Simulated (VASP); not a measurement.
# AlGaP2 in VASP: one cell, several levels of theory

What does VASP give for AlGaP2 in the database structure, under +4.8 % biaxial strain in x and y, free along z, the cell held fixed? Runs: PBE, r2SCAN. The results are then set beside those of the unnamed code for the same cell.

The runs shown are made with VASP 6.6.1. PAW datasets, plane waves. Spin-unpolarised throughout; all numbers are computed.

## Step 1: Starting point

The cell comes from an earlier relaxation with r2SCAN in another program, then strained, with the atoms relaxed again.

It is tetragonal, P-4m2 (No. 115); conventional cell a = 4.054 Å, c = 5.206 Å, 21.39 Å³ an atom. Near Al stand 4 P at 2.40 Å; near Ga stand 4 P at 2.41 Å; near P stand 2 Al at 2.40 Å and 2 Ga at 2.41 Å.

Coordinates:

```
CELL_PARAMETERS angstrom
4.05432 0.00000 0.00000
0.00000 4.05432 0.00000
0.00000 0.00000 5.20563
ATOMIC_POSITIONS crystal
Al 0.50000 0.50000 0.50000
Ga 0.00000 0.00000 0.00000
P 0.00000 0.50000 0.25184
P 0.50000 0.00000 0.74816
```

## Step 2: PBE

INCAR

```
ENCUT = 520.000000
SIGMA = 0.020000
EDIFF = 1.00e-07
GGA = PE
PREC = Accurate
IBRION = -1
ISIF = 2
ISMEAR = -1
NBANDS = 21
NELM = 120
NSW = 0
LASPH = .TRUE.
LCHARG = .FALSE.
LWAVE = .FALSE.
LREAL = .FALSE.
```

KPOINTS

```
KPOINTS created by Atomic Simulation Environment
0
Gamma
6 6 6
0 0 0
```

KPOINTS_OPT

```
special points
8
Reciprocal
0.0000000000 0.0000000000 0.0000000000 1
0.0000000000 0.5000000000 0.0000000000 1
0.5000000000 0.5000000000 0.0000000000 1
0.0000000000 0.0000000000 0.5000000000 1
0.0000000000 0.5000000000 0.5000000000 1
0.5000000000 0.5000000000 0.5000000000 1
0.0000000000 0.0000000000 0.0500000000 1
0.0000000000 0.0000000000 0.1250000000 1
```

POSCAR

```
Al Ga P
 1.0000000000000000
     4.0543209115999996    0.0000000000000000    0.0000000000000000
     0.0000000000000000    4.0543209115999996    0.0000000000000000
     0.0000000000000000    0.0000000000000000    5.2056282873999997
 Al  Ga  P
   1   1   2
Cartesian
  2.0271604557999998  2.0271604557999998  2.6028141436999994
  0.0000000000000000  0.0000000000000000  0.0000000000000000
  0.0000000000000000  2.0271604557999998  1.3109994927340816
  2.0271604557999998  0.0000000000000000  3.8946287946659179
```

Potentials: the recommended PBE PAW datasets, 26 valence electrons in the neutral cell.

Launch:

```console
mpirun -np 1 vasp_std
```

Standard output, without the iteration lines:

```text
POSCAR found type information on POSCAR AlGaP
 POSCAR found :  3 types and       4 ions
 LDA part: xc-table for (Slater+PW92), standard interpolation
 POSCAR, INCAR and KPOINTS ok, starting setup
 FFT: planning ... GRIDC
 FFT: planning ... GRID_SOFT
 FFT: planning ... GRID
 WAVECAR not read
 entering main loop
 Start KPOINTS_OPT (optional k-point list driver)
k-point batch [1-8\8]
```

OSZICAR:

```text
N       E                     dE             d eps       ncg     rms          rms(c)
DAV:   1     0.140849850258E+03    0.14085E+03   -0.11850E+04  1730   0.141E+03
DAV:   2    -0.416648126400E+01   -0.14502E+03   -0.13724E+03  1812   0.331E+02
DAV:   3    -0.194820132674E+02   -0.15316E+02   -0.15078E+02  2017   0.852E+01
DAV:   4    -0.199748982299E+02   -0.49288E+00   -0.49196E+00  2208   0.156E+01
DAV:   5    -0.199866564635E+02   -0.11758E-01   -0.11756E-01  2128   0.219E+00    0.588E+00
DAV:   6    -0.194324474345E+02    0.55421E+00   -0.96313E-01  2626   0.114E+01    0.378E+00
DAV:   7    -0.193763472426E+02    0.56100E-01   -0.36498E-01  1989   0.282E+00    0.160E+00
DAV:   8    -0.193768301907E+02   -0.48295E-03   -0.36160E-02  2118   0.204E+00    0.229E-01
DAV:   9    -0.193773042935E+02   -0.47410E-03   -0.36051E-03  2278   0.881E-01    0.127E-01
DAV:  10    -0.193774428768E+02   -0.13858E-03   -0.36596E-04  2001   0.132E-01    0.579E-02
DAV:  11    -0.193776208709E+02   -0.17799E-03   -0.26482E-04  1885   0.107E-01    0.124E-02
DAV:  12    -0.193776198464E+02    0.10245E-05   -0.13019E-05  2235   0.264E-02    0.122E-02
DAV:  13    -0.193776216078E+02   -0.17614E-05   -0.35270E-06  1957   0.111E-02    0.347E-03
DAV:  14    -0.193776217343E+02   -0.12650E-06   -0.38791E-07  2139   0.807E-03    0.843E-04
DAV:  15    -0.193776218237E+02   -0.89365E-07   -0.59970E-08  1203   0.147E-03
   1 F= -.19377622E+02 E0= -.19377622E+02  d E =-.247231E-10
       N       E                     dE             ncg
DAV:   1     0.213928835174E+04   -0.32334E+04      354
DAV:   2     0.954165961580E+03   -0.11851E+04      375
DAV:   3     0.829541659917E+03   -0.12462E+03      411
DAV:   4     0.825236279046E+03   -0.43054E+01      427
DAV:   5     0.825126635831E+03   -0.10964E+00      413
DAV:   6     0.825119020230E+03   -0.76156E-02      539
DAV:   7     0.825118986256E+03   -0.33974E-04      436
DAV:   8     0.825118985384E+03   -0.87191E-06      497
DAV:   9     0.825118985376E+03   -0.79651E-08      284
```

The lines after F= are the extra pass for the points of KPOINTS_OPT, at fixed density; their E is not a total energy.

Parts of OUTCAR:

```text
k-points           NKPTS =     40   k-points in BZ     NKDIM =     40   number of bands    NBANDS=     21

   NELECT =      26.0000    total number of electrons

   dimension x,y,z NGX =    30 NGY =   30 NGZ =   40
   dimension x,y,z NGXF=    60 NGYF=   60 NGZF=   80

  energy-cutoff  :      520.00
  volume of cell :       85.57
      direct lattice vectors                 reciprocal lattice vectors
     4.054320912  0.000000000  0.000000000     0.246650431  0.000000000  0.000000000
     0.000000000  4.054320912  0.000000000     0.000000000  0.246650431  0.000000000
     0.000000000  0.000000000  5.205628287     0.000000000  0.000000000  0.192099771

 k-points in reciprocal lattice and weights: KPOINTS created by Atomic Simulation Env
   0.00000000  0.00000000  0.00000000       0.005
   0.16666667  0.00000000  0.00000000       0.019
   0.33333333  0.00000000  0.00000000       0.019
   0.50000000  0.00000000  0.00000000       0.009
   0.16666667  0.16666667  0.00000000       0.019
   0.33333333  0.16666667  0.00000000       0.037
   0.50000000  0.16666667  0.00000000       0.019
   0.33333333  0.33333333  0.00000000       0.019
[... 32 more k-points ...]

 E-fermi :   4.7079

 k-point     1 :       0.0000    0.0000    0.0000
  band No.  band energies     occupation
      1     -10.2080      2.00000
      2     -10.1532      2.00000
      3     -10.1532      2.00000
      4     -10.1205      2.00000
      5     -10.0705      2.00000
      6      -7.5302      2.00000
      7      -4.8564      2.00000
      8      -1.2804      2.00000
      9       1.4813      2.00000
     10       1.4813      2.00000
     11       3.9895      2.00000
     12       3.9895      2.00000
     13       4.3315      2.00000
     14       5.4749      0.00000
     15       5.6024      0.00000
     16       6.4456      0.00000
     17       8.2527      0.00000
     18       8.4245      0.00000
     19       8.4245      0.00000
     20      12.4420      0.00000
     21      13.2476      0.00000

 k-point     2 :       0.1667    0.0000    0.0000
  band No.  band energies     occupation
      1     -10.2032      2.00000
      2     -10.1600      2.00000
      3     -10.1528      2.00000
      4     -10.1173      2.00000
      5     -10.0727      2.00000
      6      -7.3339      2.00000
      7      -4.9002      2.00000
      8      -1.2604      2.00000
      9       0.9503      2.00000
     10       1.6489      2.00000
     11       2.6525      2.00000
     12       3.8373      2.00000
     13       3.8603      2.00000
     14       5.7755      0.00000
     15       6.8136      0.00000
     16       7.3193      0.00000
     17       8.5719      0.00000
     18       8.6031      0.00000
     19       8.9948      0.00000
     20      11.7521      0.00000
     21      12.9257      0.00000

 k-point     3 :       0.3333    0.0000    0.0000
  band No.  band energies     occupation
      1     -10.1976      2.00000
      2     -10.1699      2.00000
      3     -10.1522      2.00000
      4     -10.1103      2.00000
      5     -10.0770      2.00000
      6      -6.7775      2.00000
      7      -5.2238      2.00000
      8      -1.1803      2.00000
      9       0.7717      2.00000
     10       0.9696      2.00000
     11       2.1194      2.00000
     12       2.6850      2.00000
     13       3.4398      2.00000
     14       6.3203      0.00000
     15       7.4212      0.00000
     16       9.1289      0.00000
     17       9.2313      0.00000
     18       9.6048      0.00000
     19      10.0110      0.00000
     20      11.1274      0.00000
     21      11.6420      0.00000

 k-point     4 :       0.5000    0.0000    0.0000
  band No.  band energies     occupation
      1     -10.1982      2.00000
      2     -10.1718      2.00000
      3     -10.1518      2.00000
      4     -10.1064      2.00000
      5     -10.0792      2.00000
      6      -6.0846      2.00000
      7      -5.8542      2.00000
      8      -0.8311      2.00000
      9      -0.0954      2.00000
     10       1.5284      2.00000
     11       1.5480      2.00000
     12       2.7565      2.00000
     13       2.8134      2.00000
     14       6.9460      0.00000
     15       7.1455      0.00000
     16       9.9530      0.00000
     17      10.0183      0.00000
     18      10.0860      0.00000
     19      10.3180      0.00000
     20      10.3808      0.00000
     21      10.6021      0.00000

 k-point     5 :       0.1667    0.1667    0.0000
  band No.  band energies     occupation
      1     -10.1992      2.00000
      2     -10.1654      2.00000
      3     -10.1512      2.00000
      4     -10.1151      2.00000
      5     -10.0751      2.00000
      6      -7.1404      2.00000
      7      -4.9109      2.00000
      8      -1.2909      2.00000
      9       1.0259      2.00000
     10       1.2304      2.00000
     11       2.0438      2.00000
     12       3.3202      2.00000
     13       3.5719      2.00000
     14       7.0302      0.00000
     15       7.0810      0.00000
     16       7.6019      0.00000
     17       8.0763      0.00000
     18       9.2338      0.00000
     19      10.0032      0.00000
     20      10.9694      0.00000
     21      11.5034      0.00000

 k-point     6 :       0.3333    0.1667    0.0000
  band No.  band energies     occupation
      1     -10.1955      2.00000
      2     -10.1746      2.00000
      3     -10.1464      2.00000
      4     -10.1092      2.00000
      5     -10.0798      2.00000
      6      -6.5940      2.00000
      7      -5.1447      2.00000
      8      -1.3373      2.00000
      9       0.5837      2.00000
     10       0.9975      2.00000
     11       1.6350      2.00000
     12       2.6982      2.00000
     13       2.8979      2.00000
     14       7.3119      0.00000
     15       7.5575      0.00000
     16       8.1379      0.00000
     17       9.3040      0.00000
     18       9.5190      0.00000
     19       9.9518      0.00000
     20      10.6806      0.00000
     21      11.2078      0.00000

[... the tables of k-points 7 to 40 left out ...]

  Total       -2.0780082     -2.0780082      0.8078236      0.0000000      0.0000000      0.0000000
  in kB      -38.9088540    -38.9088540     15.1257784      0.0000000      0.0000000      0.0000000
  external PRESSURE =     -20.8973099 kB  Pullay stress =       0.0000000 kB

 POSITION                                       TOTAL-FORCE (eV/Angst)
 -----------------------------------------------------------------------------------
      2.02716      2.02716      2.60281         0.000000      0.000000      0.000000
      0.00000      0.00000      0.00000         0.000000     -0.000000      0.000000
      0.00000      2.02716      1.31100         0.000000     -0.000000      0.064684
      2.02716      0.00000      3.89463         0.000000     -0.000000     -0.064684
 -----------------------------------------------------------------------------------
    total drift:                                0.000000     -0.000000      0.000000

  FREE ENERGIE OF THE ION-ELECTRON SYSTEM (eV)
  ---------------------------------------------------
  free  energy   TOTEN  =       -19.3776218237 eV

  energy  without entropy=      -19.3776218236  energy(sigma->0) =      -19.37762182
```

Hardware: 1 MPI rank of Intel Xeon Platinum 8488C, shared host.

The levels at the points of KPOINTS_OPT are read from vasprun.xml.

Near the gap, in eV above the top of the last filled band v; c is the band after it:

| point | v−1 | v | c | c+1 |
| --- | --- | --- | --- | --- |
| Γ | -0.34 | 0.00 | 1.14 | 1.27 |
| X | -1.58 | -1.52 | 2.61 | 2.81 |
| M | -2.20 | -2.19 | 1.71 | 1.71 |
| Z | -1.77 | -1.77 | 1.65 | 2.10 |
| R | -0.83 | -0.67 | 1.25 | 2.13 |
| A | -3.12 | -3.12 | 4.89 | 4.89 |

PBE gives an indirect gap of 1.04 eV, from Γ to (0.00, 0.00, 0.12); the least direct gap is 1.14 eV. The pressure is -2.09 GPa, and the largest force is 0.065 eV/Å, on atom 3 (P).

(Continued in part 2 of 2.)

Wall times with 4 atoms in the input: PBE single point, 68 s; r2SCAN single point, 3.5 min. They ran on one MPI rank of Intel Xeon Platinum 8488C. The times give a sense of scale, and aren't a controlled comparison. The machines were shared, so the times are rough.
